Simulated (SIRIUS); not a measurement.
**BaHCl under changes of volume**

One of the cells (23.323 Å³/atom); the others are scaled copies at fixed shape and fractional positions:

```
CELL_PARAMETERS angstrom
4.40800 0.00000 0.00000
0.00000 4.40800 0.00000
0.00000 0.00000 7.20200
ATOMIC_POSITIONS crystal
Ba 0.50000 0.00000 0.78500
Ba 0.00000 0.50000 0.21500
Cl 0.50000 0.00000 0.35000
Cl 0.00000 0.50000 0.65000
H 0.50000 0.50000 0.00000
H 0.00000 0.00000 0.00000
```

| Item | Value |
| --- | --- |
| Program | SIRIUS 7.12.0 |
| Functional | PBEsol |
| Potentials or basis | all-electron FP-LAPW |
| Cutoff | 170 eV |
| Basis | apw+lo standard |
| k mesh | 6 × 6 × 4 |
| Occupations | fermi-dirac, width 0.05 eV |
| Spin | no spin polarisation |

| volume (Å³/atom) | energy over the lowest point (meV/atom) | gap on the mesh (eV) |
| --- | --- | --- |
| 21.924 | 0.46 | 2.89 |
| 22.390 | 0.00 | 2.97 |
| 22.857 | 1.75 | 3.05 |
| 23.323 | 5.58 | 3.11 |
| 23.789 | 11.14 | 3.18 |
| 24.256 | ? | ? |
| 24.722 | 26.94 | 3.29 |

Question: What does the run at 24.256 Å³/atom give?

Answer: Energy over the lowest point 18.39 meV/atom; gap on the mesh 3.24 eV.

Worked out: A Birch-Murnaghan fit of order 3 (a polynomial in V^(-2/3)) to the other rows has its minimum at 22.25 Å³/atom with B0 = V·E''(V) = 38 GPa and B' = 4.5 at fixed shape and positions, which overstates the stiffness. It gives 18.34 meV/atom at 24.256 Å³/atom, against the run's 18.39. A parabola through the other rows of the gap, of slope 2.9 eV per unit of ln V (its deformation potential) there, gives 3.24 eV, against the run's 3.24.

Energies are extrapolated to zero smearing.

Caveats: spin-orbit coupling is left out, which moves the levels of the heavy elements.

A mesh can miss the band edges.

Run times: 7 timed runs behind this (PBEsol equation of state; inputs of 6 atoms) took 3.9 to 4.5 min of wall time each (median 4 min), on 2 threads of Arm Neoverse V2. The hosts were shared with other jobs, which can slow a run.
